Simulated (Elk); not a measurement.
**ErN (Fm-3m): Fourier components of the computed spin density**

```
CELL_PARAMETERS angstrom
0.00000 2.42405 2.42405
2.42405 0.00000 2.42405
2.42405 2.42405 0.00000
ATOMIC_POSITIONS crystal
Er 0.00000 0.00000 0.00000
N 0.50000 0.50000 0.50000
```

The source of the geometry is a structure as deposited in COD; atoms and cell stay fixed.

Functional, mesh and filling: LDA, 10×10×10 k mesh, Fermi–Dirac smearing of 0.08 eV. Elk is version 11.2.3 with local patches, all-electron APW+lo. Site moments are integrated in spheres about the atoms. Seed fields start moments on Er1↑, N2↑.

Site moments (μB): Er1 2.79, N2 0.12. Cell moment 2.96 μB.

F_M is the Fourier component of the spin density over the cell (no orbital part, no thermal factor), F_c that of the electron density; indices refer to the reciprocal vectors of the cell shown.

```tsv
h k l	equivalent reflections	sin θ/λ (1/Å)	size of F_M (μB/cell)	size of F_c (e/cell)
0 0 0	1	0.000	2.956	75.00
-1 0 0	8	0.179	2.259	53.12
0 -1 -1	6	0.206	2.338	61.14
-1 1 0	12	0.292	1.890	53.89
-1 1 -1	24	0.342	1.564	44.58
0 0 -2	8	0.357	1.549	49.03
2 2 0	6	0.413	1.310	45.49
-2 1 0	24	0.450	1.108	39.05
1 2 -1	24	0.461	1.101	42.65
3 1 0	24	0.505	0.920	40.37
-1 2 2	24	0.536	0.827	35.20
-3 -3 -3	8	0.536	0.780	35.23
-2 0 2	12	0.583	0.687	36.74
-1 2 -2	48	0.610	0.606	32.26
-1 -1 -4	24	0.619	0.565	35.31
0 -3 -3	6	0.619	0.608	35.29
-3 -2 1	24	0.652	0.523	33.98
4 3 4	24	0.676	0.421	29.94
2 -2 -2	24	0.684	0.441	32.81
0 0 4	8	0.715	0.325	31.78
0 -3 -4	24	0.737	0.355	27.96
-5 -3 -3	24	0.737	0.343	27.96
-2 3 1	24	0.744	0.341	30.74
```

Q: One atom carries nearly all of the moment. What form factor |F_M|/|F_M(000)| does (-1 0 0) give?

A: 0.76 at sin θ/λ = 0.179 1/Å.

Elk makes no search for lower states. Without U a semilocal functional puts the f levels too near the Fermi level, which can change moments and the order of magnetic states; site and cell moments are spin moments. Spin–orbit coupling is left out although heavy atoms are present. With open f shells a run can end in a state that isn't the lowest. The state reached may lie above the lowest one, so it isn't offered as the ground state. These are results for the start and cell typed. The real compound can order otherwise, in a larger cell, or not at all, since semilocal functionals at zero temperature often overstate magnetism.

Run time: the Elk run behind this (2 atoms in its input) took 46 s of wall time on 2 threads of Arm Neoverse V1. The command was `OMP_NUM_THREADS=2 elk`. The host was shared, so the time is rough.
